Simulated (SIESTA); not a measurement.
## ZnCdSe2 in SIESTA: convergence with EnergyShift

Crystal: ZnCdSe2.

```xyz
4
Lattice="4.1505 0.0000 0.0000 0.0000 4.1505 0.0000 0.0000 0.0000 5.9620" Properties=species:S:1:pos:R:3 pbc="T T T"
Cd   -0.0282   -0.0306   -0.0541
Se    2.1016   -0.0195    1.6218
Se   -0.0212    2.0772    4.3145
Zn    2.1115    2.0991    2.9835
```

The cell comes from a database or a generator and needn't be the stable form of this composition.

The cell isn't the ideal one: atoms moved at random, drawn with an rms of 0.05 Å.

| Quantity | Value |
| --- | --- |
| Program | SIESTA 5.4.2 |
| Task | single point |
| Functional | PBE |
| Potentials or basis | PseudoDojo 0.4 standard (PBE files) |
| Basis | DZP (energy shift 0.05 Ry) |
| Grid cutoff | 800 Ry |
| Energy shift | 0.05 Ry |
| k mesh | 5 × 5 × 4 |
| Occupations | fermi-dirac, width 0.05 eV |
| Spin | no spin polarisation |

These are the settings of the first run; the series varies EnergyShift, with any setting tied to it.

Hardware: 1 thread of Arm Neoverse V2, on a shared host.

The values tried are 0.05, 0.03, 0.02, 0.01, 0.005, 0.003, 0.002, 0.001, loosest first. From which on does the largest force stay within 0.005 eV/Å of the tightest run that finished?

From 0.002 on.

```tsv
EnergyShift	energy less the tightest run, at zero smearing (meV/atom)	pressure (GPa)	largest force (eV/Å)	gap on the mesh (eV)	SCF cycles	CPU time (s)	peak memory (GiB)
0.05	8327.22	-22.44	0.476	1.787	12	21	0.25
0.03	4471.69	-10.16	0.526	1.284	12	23	0.27
0.02	2754.07	-3.51	0.536	1.078	11	24	0.28
0.01	1237.73	1.64	0.523	1.005	11	29	0.31
0.005	551.20	2.48	0.512	1.020	11	37	0.35
0.003	277.53	2.57	0.523	1.060	11	43	0.38
0.002	137.62	2.89	0.533	1.105	11	50	0.4
0.001	0.00	3.62	0.538	1.130	10	60	0.45
```

Not settled before the last step: the energy (to 1 meV/atom), the pressure (to 0.1 GPa), the gap on the mesh (to 0.01 eV). The tightest run that finished is the yardstick and may itself not be fully converged.

Caveat, for the tightest run too: semicore shells carry a single zeta, which can move pressures by several GPa and volumes by a few percent; the valence orbitals were made in a potential fitted to the semicore shell under them, which widens gaps by tenths of an eV or more; the basis of atomic orbitals isn't converged, which shifts pressures, moduli and gaps.
